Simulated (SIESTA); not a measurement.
TaCu2N2 in SIESTA: convergence with k mesh

Slab: TaCu2N2, a slab with vacuum.

```
Cu N Ta
1.0
     3.13600    0.00000    0.00000
    -1.56800    2.71586    0.00000
     0.00000    0.00000   20.81267
Cu N Ta
2 2 1
Cartesian
  1.5680 0.9053 7.5000
  0.0000 1.8106 13.3127
  1.5680 0.9053 9.5751
  0.0000 1.8106 11.2375
  0.0000 0.0000 10.4063
```

| Property | Result |
| --- | --- |
| Program | SIESTA 5.4.2 |
| Task | single point |
| Functional | RPBE |
| Potentials or basis | PseudoDojo 0.4 standard (PBE files) |
| Basis | DZP (energy shift 0.003 Ry; two zetas on semicore shells) |
| Grid cutoff | 800 Ry |
| Energy shift | 0.003 Ry |
| k mesh | 2 × 2 × 1 |
| Occupations | fermi-dirac, width 0.05 eV |
| Spin | no spin polarisation |

These are the settings of the first run; the series varies k mesh, with any setting tied to it.

Hardware: 1 thread of Arm Neoverse V2 (shared host).

```tsv
k mesh	energy less the tightest run, at zero smearing (meV/atom)	largest force (eV/Å)	SCF cycles	CPU time (s)	peak memory (GiB)
2 × 2 × 1	353.21	7.645	17	75	0.44
4 × 4 × 1	17.74	6.768	21	90	0.43
6 × 6 × 1	1.55	6.546	17	78	0.44
7 × 7 × 1	0.26	6.608	19	85	0.44
8 × 8 × 1	-2.05	6.568	17	80	0.44
10 × 10 × 1	-0.11	6.592	17	83	0.44
12 × 12 × 1	0.00	6.588	17	87	0.44
```

Against the tightest run, the energy stays within 1 meV/atom from 10 × 10 × 1 on; the largest force stays within 0.005 eV/Å from 10 × 10 × 1 on. Meshes of other sizes hit other points, so gaps and Fermi surfaces needn't settle smoothly. The tightest run that finished is the yardstick and may itself not be fully converged.

Caveat, for the tightest run too: the potentials were made for another functional, which shifts forces and pressure; the basis of atomic orbitals isn't converged, which shifts pressures, moduli and gaps; the run has no spin polarisation. Spin-orbit coupling is left out, which matters for the levels of Ta.
